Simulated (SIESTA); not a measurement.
Slab: Cr2PdO4, a slab with vacuum.

```
CELL_PARAMETERS angstrom
2.94411 0.00000 0.00000
-1.47206 2.54968 0.00000
0.00000 0.00000 23.01811
ATOMIC_POSITIONS crystal
O 0.00000 0.00000 0.32583
Cr 0.33333 0.66667 0.36925
O 0.66667 0.33333 0.41266
Pd 0.66667 0.33333 0.50000
O 0.66667 0.33333 0.58734
Cr 0.00000 0.00000 0.63075
O 0.33333 0.66667 0.67417
```

Base run:

```yaml
Program: SIESTA 5.4.2
Functional: PBE
Potentials_or_basis: PseudoDojo 0.4 standard (PBE files)
Basis: DZP (energy shift 0.003 Ry; two zetas on semicore shells)
Grid_cutoff: 800 Ry
Energy_shift: 0.003 Ry
k_mesh: 7 × 7 × 1
Occupations: fermi-dirac, width 0.05 eV
Spin: collinear spin, ferromagnetic start
Starting_moments: "[0.0, 3.0, 0.0, 0.0, 0.0, 3.0, 0.0] μB"
```

Its results: net moment 4.81 μB per cell; site moments O -0.13, -0.05; Cr +2.62; Pd -0.08 μB; largest force 2.117 eV/Å.

Problem. The run is repeated on the same cell with these changes: hubbard terms from none to Cr d U = 4 eV, Pd d U = 4 eV. What comes out?

Solution. Net moment 5.21 μB per cell; site moments O -0.38, -0.12; Cr +3.07; Pd +0.07 μB; largest force 2.410 eV/Å.

Caveats: only a ferromagnetic start was run, and an antiferromagnetic order may lie lower in energy.

Wall-clock times with 7 atoms in the input: PBE band structure, 5.7 min; PBE+U band structure, 15 min. They ran on one thread of Arm Neoverse V1. Launch command: `siesta < Cr2PdO4.fdf > Cr2PdO4.out 2>&1`. This isn't a like-for-like benchmark. The hosts were shared with other jobs.
